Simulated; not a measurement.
## Compressing BaAlGe

All numbers below come from DFT PBE, scalar-relativistic, plane waves, PAW. Run with 420 eV cutoff, 12×12×8 k-mesh, Gaussian smearing of 0.10 eV, no spin polarisation.

Reference structure (relaxed):

```
Ba Al Ge
1.0
     4.38231    0.00000    0.00000
    -2.19115    3.79519    0.00000
     0.00000    0.00000    5.17370
Ba Al Ge
1 1 1
Direct
  0.00000 0.00000 0.00000
  0.66667 0.33333 0.50000
  0.33333 0.66667 0.50000
```

Cell and atoms are relaxed at each pressure within the symmetry of the start, at zero temperature, so transitions that lower the symmetry aren't seen. The k-mesh given is that at zero pressure and may differ at others. a, b and c are the lengths of the cell vectors above.

```tsv
P (GPa)	V (Å³/atom)	V/V0	a (Å)	b (Å)	c (Å)
-3	31.31	1.092	4.487	4.487	5.389
0	28.68	1.000	4.382	4.382	5.174
3	26.98	0.941	4.314	4.314	5.023
8	24.99	0.871	4.232	4.232	4.834
15	23.03	0.803	4.152	4.152	4.626
30	20.08	0.700	4.045	4.045	4.251
```

(1) What bulk modulus and pressure derivative fit these points?

(2) Which cell vector or vectors give way most up to 30 GPa?

Answers

(1) A third-order Birch–Murnaghan fit gives B0 = 44 GPa and B0' = 3.7.

(2) c: the changes are a -7.7 %, b -7.7 %, c -17.8 %.

Cost: 6 of the runs behind this (inputs of 3 atoms) took 64 s to 1.9 min of wall time each (median 76 s), on one thread (processor not recorded). Among them: PBE cell relaxation, 67 s. The program was a development build.
